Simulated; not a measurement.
What moves the pressure of Co?

```yaml
crystal:
  lattice:
    - [0.00000, 1.79570, 1.79570]
    - [1.79570, 0.00000, 1.79570]
    - [1.79570, 1.79570, 0.00000]
  atoms:
    - { symbol: Co, position: [0.00000, 0.00000, 0.00000] }
```

The cell comes from COD entry 9012936, which wasn't checked; take it as a given geometry. It was measured hot, at 1300 K.

Theory: DFT, PBE, all-electron LAPW, scalar-relativistic.

Sampling and basis: a Γ-centred 16×16×16 k mesh, Fermi–Dirac smearing of 0.08 eV, basis error target 1 meV/atom, spin-polarised from start moments Co 2 μB.

In this reference run the pressure is -10.5 GPa (positive in compression). Each change below is made alone, on the same k mesh, with fractional coordinates held unless an atom is moved; x, y and z are the Cartesian axes.

Problem. One change shifts the pressure by -1.3 GPa. Which?
A. functional r2scan
B. functional lda
C. volume scaled by 0.98
D. spin-orbit coupling on
E. volume scaled by 1.02
F. functional pbesol

Solution. A. The others give: volume scaled by 0.98, +3.2 GPa; functional lda, -16.9 GPa; functional pbesol, -9.1 GPa; spin-orbit coupling on, 0.0 GPa; volume scaled by 1.02, -2.9 GPa.

Cost: 7 timed runs behind this took 18 s to 5.3 min of wall time each (median 24 s), on one thread (processor not recorded). The program was a development build.
